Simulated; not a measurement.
# Ti2Cd: competing structures

Level of theory: DFT PBE, scalar-relativistic, plane waves, PAW. All cells share a 420 eV cutoff and Γ-centred k meshes spaced at most 0.3 Å⁻¹ (0.19 for metals, 2π included).

All energies are static (0 K, no zero-point motion). The comparison covers the computed candidates alone. For metals, differences of a few meV/atom aren't resolved. No run is spin-polarised.

| # | started from | space group | atoms | V (Å³/atom) | ΔE (meV/atom) | gap on mesh (eV) |
| --- | --- | --- | --- | --- | --- | --- |
| 1 | database cell | I4/mmm (No. 139) | 3 | 18.5 | 0 | 0.00 |
| 2 | CaCl2 type, changed | Immm (No. 71) | 3 | 19.4 | 336 | 0.00 |
| 3 | fluorite type | Fm-3m (No. 225) | 3 | 21.7 | 767 | 0.00 |
| 4 | cuprite type | Pn-3m (No. 224) | 6 | 31.1 | 2185 | 0.00 |
| 5 | beta-cristobalite type | Fd-3m (No. 227) | 6 | 69.4 | 2968 | 0.00 |

The lowest structure: Space group I4/mmm (No. 139), tetragonal, a = 2.864 Å, c = 13.526 Å. Ti has 8 Ti at 2.82–2.86 Å and 4 Cd at 3.14 Å; around Cd lie 4 Cd at 2.86 Å and 8 Ti at 3.14 Å. Its energy against the elements is -0.07 eV/atom. Energies over the elements count from the lowest elemental structures computed at the same level, with no empirical corrections.

```cif
data_structure
_symmetry_space_group_name_H-M 'I4/mmm'
_symmetry_Int_Tables_number 139
_cell_length_a 2.8638
_cell_length_b 2.8638
_cell_length_c 13.5258
_cell_angle_alpha 90.000
_cell_angle_beta 90.000
_cell_angle_gamma 90.000
_cell_volume 110.93
loop_
_atom_site_label
_atom_site_type_symbol
_atom_site_symmetry_multiplicity
_atom_site_Wyckoff_symbol
_atom_site_fract_x
_atom_site_fract_y
_atom_site_fract_z
_atom_site_occupancy
Ti1 Ti 4 e 0.00000 0.00000 0.32245 1
Cd1 Cd 2 a 0.00000 0.00000 0.00000 1
```

The second: Space group Immm (No. 71), orthorhombic, a = 2.812 Å, b = 4.681 Å, c = 8.827 Å. Ti has 6 Ti at 2.81–2.87 Å and 4 Cd at 2.93–2.99 Å; around Cd lie 2 Cd at 2.81 Å and 8 Ti at 2.93–2.99 Å.

Time and hardware: 10 of the runs behind this (inputs of 2 to 6 atoms) needed 5.6 s to 11 min of wall time each (median 65 s), on 1 to 4 threads of various AMD EPYC, Arm Neoverse and Intel Xeon processors (where recorded). Launch command of the longest: `dft run input.yaml --threads 1 --pin off --max-ram 2560MiB --backend cpu --events-out ev --progress --plain --runs-dir out`. Some hosts were shared, so the times are rough. The program was a development build.
